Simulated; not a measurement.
## InTe: pressure against volume scale

All results are calculated. Periodic Kohn-Sham DFT of a crystal at fixed atoms, scaled to volume_scale times the given cell; pressure positive in compression, energy less spherical unpolarised free atoms, largest_vzz the field gradient of largest size among the nuclei.

The cell before it is scaled or strained (space group Pm-3m, No. 221):
```
cell vectors (Å)
   3.6100     0.0000     0.0000
   0.0000     3.6100     0.0000
   0.0000     0.0000     3.6100
atoms (fractions of the cell vectors)
In  0.00000  0.00000  0.00000
Te  0.50000  0.50000  0.50000
```

Settings of every row: method frozen-core PAW; functional PBE; relativity scalar; k mesh 10x10x10; filling fermi-dirac; smearing width 0.05 eV; wave cutoff 420 eV; paw set soft_2.

Atom start moment: 0 on all atoms.

Limits: all rows lie far from zero pressure; no spin-orbit coupling on heavy atoms.

| row | volume scale | V (Å³/atom) | pressure (GPa) |
| --- | --- | --- | --- |
| 1 | 0.95 | 22.347 | 19.487 |
| 2 | 0.975 | 22.935 | 16.581 |
| 3 | 1 | 23.523 | ? |
| 4 | 1.025 | 24.111 | 11.678 |
| 5 | 1.05 | 24.699 | 9.616 |

Question: what pressure should row 3 give?

Worked fit of pressure. Take u = (V_r/V)^(2/3) − 1 with V_r = 23.523 Å³ an atom, which is twice the finite (Eulerian) strain; such expansions in the strain, on which the Birch-Murnaghan equation of state is built, carry the rest volume and the bulk modulus. The shown rows have u = 0.03478, 0.01702, -0.01632, -0.032. Least squares give pressure = 13.9888 + 146.904 × u + 321.07 × u² GPa; a straight line predicts inner rows, each left out in turn, worse (root mean square 0.21 against 0.0029 GPa). The rows lie off it by 0.000, -0.001, 0.001, -0.001. The withheld row has u = 0, so the fit gives 13.9888 + 146.904 × (0) + 321.07 × (0)² = 13.989 GPa.

The calculation gave 14.003 GPa. The fit lies 0.014 GPa (0.14 % of the column's range) below it; its largest miss of a shown row is 0.001 GPa.

Time and hardware: 5 timed runs behind this (inputs of 2 atoms) took 4.5 to 17 s of wall time each (median 5.2 s), on one thread of Arm Neoverse V1. Launch command: `dft run input.yaml --threads 1 --pin off --max-ram 2048MiB --backend cpu --events-out ev --progress --plain --runs-dir out`. The hosts were shared, so the times are rough. The program was a development build.
